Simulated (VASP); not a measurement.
# CaS (Fm-3m) in VASP: a series of runs

One crystal, CaS, is run at these levels: PBEsol; tasks: single point.

All numbers are computed with VASP 6.6.1; they aren't measurements. Logs are shortened: lines on timing, memory, paths and dates and some standing lists are left out, and cuts for length are marked.

**1. The crystal as given**

Symmetry: Fm-3m, No. 225, cubic system. The conventional cell has a = 5.686 Å, b = 5.686 Å, c = 5.686 Å, α = 90.00°, β = 90.00°, γ = 90.00°. Around Ca (site symmetry m-3m) lie 6 S at 2.84 Å. Around S (site symmetry m-3m) lie 6 Ca at 2.84 Å.

**2. Single point, PBEsol (strained and moved within a subgroup)**

INCAR

```
PREC = Accurate
ENCUT = 520
EDIFF = 1E-6
ISMEAR = 0
SIGMA = 0.02
LREAL = False
LASPH = True
NELM = 80
ALGO = Fast
ISIF = 2
LWAVE = False
LCHARG = False
GGA = PS
NBANDS = 15
```

KPOINTS

```
Automatic mesh
0
Gamma
  8 8 8
```

POSCAR

```
CaS
1.0
    0.0000000000      2.6757178800      2.7610078800
    2.7610078800      0.0000000000      2.7610078800
    2.7610078800      2.6757178800      0.0000000000
Ca S
1 1
Direct
   -0.0105522336      0.0105522336     -0.0105522336
    0.5105522336      0.4894477664      0.5105522336
```

Potentials or basis: VASP PAW PBE potentials, release 64 (Ca_sv, S).

Launch:

```console
$ cat potpaw_PBE.64/Ca_sv/POTCAR potpaw_PBE.64/S/POTCAR > POTCAR
$ mpirun -np 1 vasp_std > vasp.out
```

OUTCAR:

```text
PREC = Accurate
   ENCUT = 520
   EDIFF = 1E-6
   ISMEAR = 0
   LREAL = False
   LASPH = True
   NELM = 80
   ISIF = 2
   GGA = PS

 ion  position               nearest neighbor table
   1  0.989  0.011  0.989-   2 2.56   2 2.76   2 2.76   2 2.76   2 2.76   2 2.79
   2  0.511  0.489  0.511-   1 2.56   1 2.76   1 2.76   1 2.76   1 2.76   1 2.79

  LATTYP: Found a body centered tetragonal cell.
 ALAT       =     3.9046547897
 C/A-ratio  =     1.3705272420

  Lattice vectors:

 A1 = (   0.0000000000,  -2.6757178800,   2.7610078800)
 A2 = (   0.0000000000,  -2.6757178800,  -2.7610078800)
 A3 = (   2.7610078800,   2.6757178800,   0.0000000000)

Analysis of symmetry for initial positions (statically):
=====================================================================
 Subroutine PRICEL returns:
 Original cell was already a primitive cell.

 Routine SETGRP: Setting up the symmetry group for a
 body centered tetragonal supercell.

 Subroutine GETGRP returns: Found  8 space group operations
 (whereof  8 operations were pure point group operations)
 out of a pool of 16 trial point group operations.

The static configuration has the point symmetry C_4v.

Analysis of symmetry for dynamics (positions and initial velocities):
=====================================================================
 Subroutine PRICEL returns:
 Original cell was already a primitive cell.

 Routine SETGRP: Setting up the symmetry group for a
 body centered tetragonal supercell.

 Subroutine GETGRP returns: Found  8 space group operations
 (whereof  8 operations were pure point group operations)
 out of a pool of 16 trial point group operations.

The dynamic configuration has the point symmetry C_4v.

 Subroutine INISYM returns: Found  8 space group operations
 (whereof  8 operations are pure point group operations),
 and found     1 'primitive' translations

----------------------------------------------------------------------------------------

                                     Primitive cell

  volume of cell :      40.7949

  direct lattice vectors                    reciprocal lattice vectors
     0.000000000  2.675717880  2.761007880    -0.181093290  0.186865739  0.181093290
     2.761007880  0.000000000  2.761007880     0.181093290 -0.186865739  0.181093290
     2.761007880  2.675717880  0.000000000     0.181093290  0.186865739 -0.181093290

  length of vectors
     3.844818681  3.904654790  3.844818681     0.317030541  0.317030541  0.317030541

  position of ions in fractional coordinates (direct lattice)
     0.989447766  0.010552234  0.989447766
     0.510552234  0.489447766  0.510552234

  ion indices of the primitive-cell ions
   primitive index   ion index
                 1           1
                 2           2

----------------------------------------------------------------------------------------

 KPOINTS: Automatic mesh

Automatic generation of k-mesh.
 Grid dimensions read from file:
 generate k-points for:    8    8    8

 Generating k-lattice:

  Cartesian coordinates                     Fractional coordinates (reciprocal lattice)
    -0.022636661  0.023358217  0.022636661     0.125000000  0.000000000  0.000000000
     0.022636661 -0.023358217  0.022636661     0.000000000  0.125000000  0.000000000
     0.022636661  0.023358217 -0.022636661     0.000000000  0.000000000  0.125000000

  Length of vectors
     0.039628818  0.039628818  0.039628818

  Shift w.r.t. Gamma in fractional coordinates (k-lattice)
     0.000000000  0.000000000  0.000000000

 Subroutine IBZKPT returns following result:
 ===========================================

 Found     59 irreducible k-points:

 Following reciprocal coordinates:
            Coordinates               Weight
  0.000000  0.000000  0.000000      1.000000
  0.125000  0.000000  0.000000      8.000000
  0.250000  0.000000  0.000000      8.000000
  0.375000  0.000000  0.000000      8.000000
  0.500000  0.000000  0.000000      4.000000
  0.125000  0.125000  0.000000      4.000000
[... 16 lines left out ...]
  0.250000  0.000000  0.125000      8.000000
  0.375000  0.000000  0.125000      8.000000
 [... further k-points ...]
   k-points           NKPTS =     59   k-points in BZ     NKDIM =     59   number of bands    NBANDS=     15
   number of dos      NEDOS =    301   number of ions     NIONS =      2
   total plane-waves  NPLWV =  27000
   dimension x,y,z NGX =    30 NGY =   30 NGZ =   30
   dimension x,y,z NGXF=    60 NGYF=   60 NGZF=   60
   ions per type =               1   1
   NGX,Y,Z   is equivalent  to a cutoff of  12.97, 12.77, 12.97 a.u.
   NGXF,Y,Z  is equivalent  to a cutoff of  25.94, 25.55, 25.94 a.u.
 SYSTEM =  unknown system
   PREC   = accura    normal or accurate (medium, high low for compatibility)
   ISTART =      0    job   : 0-new  1-cont  2-samecut
   ICHARG =      2    charge: 1-file 2-atom 10-const
   ISPIN  =      1    spin polarized calculation?
   LNONCOLLINEAR =      F non collinear calculations
   LSORBIT =      F    spin-orbit coupling
   LASPH  =      T    aspherical Exc in radial PAW
   ENCUT  =  520.0 eV  38.22 Ry    6.18 a.u.   7.15  7.26  7.15*2*pi/ulx,y,z
   NELM   =     80;   NELMIN=  2; NELMDL= -5     # of ELM steps
   EDIFF  = 0.1E-05   stopping-criterion for ELM
   LREAL  =      F    real-space projection
   EDIFFG = 0.1E-04   stopping-criterion for IOM
   NSW    =      0    number of steps for IOM
   IBRION =     -1    ionic relax: 0-MD 1-quasi-New 2-CG
   NFREE  =      0    steps in history (QN), initial steepest desc. (CG)
   ISIF   =      2    stress and relaxation
   ISYM   =      2    0-nonsym 1-usesym 2-fastsym
   POTIM  = 0.5000    time-step for ionic-motion
   TEBEG  =    0.0;   TEEND  =   0.0 temperature during run
   PSTRESS=    0.0 pullay stress
   NELECT =      16.0000    total number of electrons
   NUPDOWN=      -1.0000    fix difference up-down
   EMIN   =  10.00;   EMAX   =-10.00  energy-range for DOS
   EFERMI =   0.00;   METHOD = LEGACY
   ISMEAR =     0;   SIGMA  =   0.02  broadening in eV -4-tet -1-fermi 0-gaus
   EFERMI_NEDOS =   21; number of points for ismear=-14 and -15
   IALGO  =     68    algorithm
   IMIX   =      4    mixing-type and parameters
     AMIX     =   0.40;   BMIX     =  1.00
     AMIX_MAG =   1.60;   BMIX_MAG =  1.00
  volume/ion in A,a.u.               =      20.40       137.65
  Fermi-wavevector in a.u.,A,eV,Ry     =   1.198339  2.264532 19.538182  1.436016
  Thomas-Fermi vector in A             =   2.334230
   LORBIT       =      0    0 simple, 1 ext, 2 COOP (PROOUT), +10 PAW based schemes
   GGA     = PS    functional components
   LHFCALC =     F    Hartree Fock is set to
   AEXX    =    0.0000 exact exchange contribution
   IVDW    =     0    specifies the selected vdW correction
   LEPSILON=     F    determine dielectric tensor
   LRPA    =     F    only Hartree local field effects (RPA)
 non-spin polarized calculation
 RMM-DIIS sequential band-by-band and
 Gauss-broadening in eV      SIGMA  =   0.02
  energy-cutoff  :      520.00
  volume of cell :       40.79
 maximum number of plane-waves:      1112
 NGX is ok and might be reduce to    30
   NGX = 15   NGY = 15   NGZ = 15

 number of electron      16.0000000 magnetization

 Free energy of the ion-electron system (eV)
  ---------------------------------------------------
  ext. energy  EPLUGINS =         0.00000000
  ---------------------------------------------------
  free energy    TOTEN  =       -10.77331654 eV

  energy without entropy =      -10.77331654  energy(sigma->0) =      -10.77331654

 E-fermi :   3.7102     XC(G=0): -10.0518

 val. band max:        3.6037421561   @ k =   0.0000   0.0000   0.0000
 cond. band min:       5.4685462267   @ k =   0.5000   0.0000   0.5000
 fundamental gap:      1.8648040706
 Fermi energy:         3.7102378249

 k-point     1 :       0.0000    0.0000    0.0000
  band No.  band energies     occupation
      1     -34.9915      2.00000
      2     -16.0859      2.00000
      3     -16.0685      2.00000
      4     -16.0685      2.00000
      5      -8.1805      2.00000
      6       3.5370      2.00000
      7       3.5370      2.00000
      8       3.6037      2.00000
      9       7.5673      0.00000
     10       7.5673      0.00000
     11       7.7981      0.00000
     12       8.1098      0.00000
     13       8.2946      0.00000
     14       8.7678      0.00000
     15      14.4286      0.00000

 k-point     2 :       0.1250    0.0000    0.0000
  band No.  band energies     occupation
      1     -34.9881      2.00000
      2     -16.1251      2.00000
      3     -16.0792      2.00000
      4     -16.0726      2.00000
      5      -8.0292      2.00000
      6       2.7899      2.00000
      7       3.2495      2.00000
      8       3.3146      2.00000
      9       7.6279      0.00000
     10       7.8167      0.00000
     11       7.9855      0.00000
     12       8.8071      0.00000
     13       8.8240      0.00000
     14       9.4204      0.00000
     15      14.8231      0.00000

 k-point     3 :       0.2500    0.0000    0.0000
  band No.  band energies     occupation
      1     -34.9800      2.00000
      2     -16.2352      2.00000
      3     -16.0856      2.00000
      4     -16.0826      2.00000
      5      -7.6446      2.00000
      6       1.4624      2.00000
      7       2.7036      2.00000
      8       2.7490      2.00000
      9       7.8076      0.00000
     10       8.5043      0.00000
     11       8.6077      0.00000
     12      10.0664      0.00000
     13      10.1355      0.00000
     14      10.7497      0.00000
     15      14.5939      0.00000
[... 343 lines left out ...]
 k-point    23 :       0.2500    0.0000    0.1250
  band No.  band energies     occupation
      1     -34.9799      2.00000
      2     -16.2142      2.00000
      3     -16.0958      2.00000
      4     -16.0913      2.00000
      5      -7.6779      2.00000
      6       1.5971      2.00000
      7       2.7861      2.00000
      8       2.8989      2.00000
      9       7.2081      0.00000
     10       8.7050      0.00000
     11       8.7643      0.00000
     12       9.3730      0.00000
     13       9.4241      0.00000
     14      11.8670      0.00000
     15      14.9319      0.00000

 k-point    24 :       0.3750    0.0000    0.1250
  band No.  band energies     occupation
      1     -34.9718      2.00000
      2     -16.3101      2.00000
      3     -16.1058      2.00000
      4     -16.1022      2.00000
      5      -7.3099      2.00000
      6       0.7068      2.00000
      7       2.2498      2.00000
      8       2.4600      2.00000
      9       7.6216      0.00000
     10       9.5332      0.00000
     11       9.6419      0.00000
     12      10.4422      0.00000
     13      10.4600      0.00000
     14      12.2701      0.00000
     15      14.2208      0.00000

 [... further k-points ...]

------------------------ aborting loop because EDIFF is reached ----------------------------------------

  FORCE on cell =-STRESS in cart. coord.  units (eV):
  Direction    XX          YY          ZZ          XY          YZ          ZX
  --------------------------------------------------------------------------------------
  -------------------------------------------------------------------------------------
  Total        1.3078244      3.2932933      1.3078244      0.0000000     -0.0000000      0.0000000
  in kB       51.3634770    129.3407528     51.3634770      0.0000000     -0.0000000      0.0000000
  external PRESSURE =      77.3559023 kB  Pullay stress =       0.0000000 kB

 VOLUME and BASIS-vectors are now :
 -----------------------------------------------------------------------------
  energy-cutoff  :      520.00
  volume of cell :       40.79
      direct lattice vectors                 reciprocal lattice vectors
     0.000000000  2.675717880  2.761007880    -0.181093290  0.186865739  0.181093290
     2.761007880  0.000000000  2.761007880     0.181093290 -0.186865739  0.181093290
     2.761007880  2.675717880  0.000000000     0.181093290  0.186865739 -0.181093290

 POSITION                                       TOTAL-FORCE (eV/Angst)
 -----------------------------------------------------------------------------------
      2.76101      5.29497      2.76101         0.000000      0.792270      0.000000
      2.76101      2.73219      2.76101         0.000000     -0.792270      0.000000
 -----------------------------------------------------------------------------------
    total drift:                               -0.000000     -0.001041     -0.000000

  FREE ENERGIE OF THE ION-ELECTRON SYSTEM (eV)
  ---------------------------------------------------
  free  energy   TOTEN  =       -10.7733165397 eV

  energy  without entropy=      -10.7733165397  energy(sigma->0) =      -10.77331654
```

Wall time 22 s (1 thread of Intel Xeon 6975P-C (Granite Rapids), shared host); peak memory 0.18 GiB.

What came out:

```
Free energy            : -10.7733 eV
Pressure               : 7.7 GPa
Largest force          : 0.792 eV/Å
Band gap on the k mesh : 1.86 eV, indirect (least direct gap 2.83 eV)
```

Forces in eV/Å, atoms in the order of the input:
```
Ca   0.000  0.792  0.000
S    0.000 -0.792  0.000
```

Caveat: the PAW data sets were made with another functional, which shifts forces and pressure a little.

**3. Single point, PBEsol**

INCAR

```
PREC = Accurate ; ENCUT = 520
EDIFF = 1E-6 ; ISMEAR = 0
SIGMA = 0.1 ; LREAL = False
LASPH = True ; NELM = 80
ALGO = Normal ; ISIF = 2
LWAVE = False ; LCHARG = False
GGA = PS ; NBANDS = 15
```

KPOINTS

```
regular mesh
0
Gamma
  6 6 6
```

POSCAR

```
CaS
1.0
    0.0000000000      2.8430000000      2.8430000000
    2.8430000000      0.0000000000      2.8430000000
    2.8430000000      2.8430000000      0.0000000000
Ca S
1 1
Direct
    0.0000000000      0.0000000000      0.0000000000
    0.5000000000      0.5000000000      0.5000000000
```

Potentials or basis: VASP PAW PBE potentials, release 64 (Ca_sv, S).

Launch:

```console
$ cat potpaw_PBE.64/Ca_sv/POTCAR potpaw_PBE.64/S/POTCAR > POTCAR
$ mpirun -np 1 vasp_std > vasp.out
```

OUTCAR:

```text
PREC = Accurate
   ENCUT = 520
   EDIFF = 1E-6
   ISMEAR = 0
   LREAL = False
   LASPH = True
   NELM = 80
   ISIF = 2
   GGA = PS

 ion  position               nearest neighbor table
   1  0.000  0.000  0.000-   2 2.84   2 2.84   2 2.84   2 2.84   2 2.84   2 2.84
   2  0.500  0.500  0.500-   1 2.84   1 2.84   1 2.84   1 2.84   1 2.84   1 2.84

  LATTYP: Found a face centered cubic cell.
 ALAT       =     5.6860000000

  Lattice vectors:

 A1 = (   0.0000000000,   2.8430000000,   2.8430000000)
[... 465 lines left out ...]
------------------------ aborting loop because EDIFF is reached ----------------------------------------

  FORCE on cell =-STRESS in cart. coord.  units (eV):
  Direction    XX          YY          ZZ          XY          YZ          ZX
  --------------------------------------------------------------------------------------
  -------------------------------------------------------------------------------------
  Total       -0.4140553     -0.4140553     -0.4140553      0.0000000      0.0000000      0.0000000
  in kB      -14.4347204    -14.4347204    -14.4347204      0.0000000      0.0000000      0.0000000
  external PRESSURE =     -14.4347204 kB  Pullay stress =       0.0000000 kB

 VOLUME and BASIS-vectors are now :
 -----------------------------------------------------------------------------
  energy-cutoff  :      520.00
  volume of cell :       45.96
      direct lattice vectors                 reciprocal lattice vectors
     0.000000000  2.843000000  2.843000000    -0.175870559  0.175870559  0.175870559
     2.843000000  0.000000000  2.843000000     0.175870559 -0.175870559  0.175870559
     2.843000000  2.843000000  0.000000000     0.175870559  0.175870559 -0.175870559

 POSITION                                       TOTAL-FORCE (eV/Angst)
 -----------------------------------------------------------------------------------
      0.00000      0.00000      0.00000         0.000000      0.000000      0.000000
      2.84300      2.84300      2.84300        -0.000000     -0.000000     -0.000000
 -----------------------------------------------------------------------------------
    total drift:                               -0.000000      0.000000      0.000000

  FREE ENERGIE OF THE ION-ELECTRON SYSTEM (eV)
  ---------------------------------------------------
  free  energy   TOTEN  =       -10.9111568151 eV

  energy  without entropy=      -10.9111568151  energy(sigma->0) =      -10.91115682
```

It took 5.8 s on 1 thread of Intel Xeon 6975P-C (Granite Rapids), shared host; peak memory 0.16 GiB.

Results:

```
Free energy            : -10.9112 eV
Pressure               : -1.4 GPa
Band gap on the k mesh : 2.22 eV, indirect (least direct gap 3.05 eV)
```

Caveat: the PAW data sets were made with another functional, which shifts forces and pressure a little.
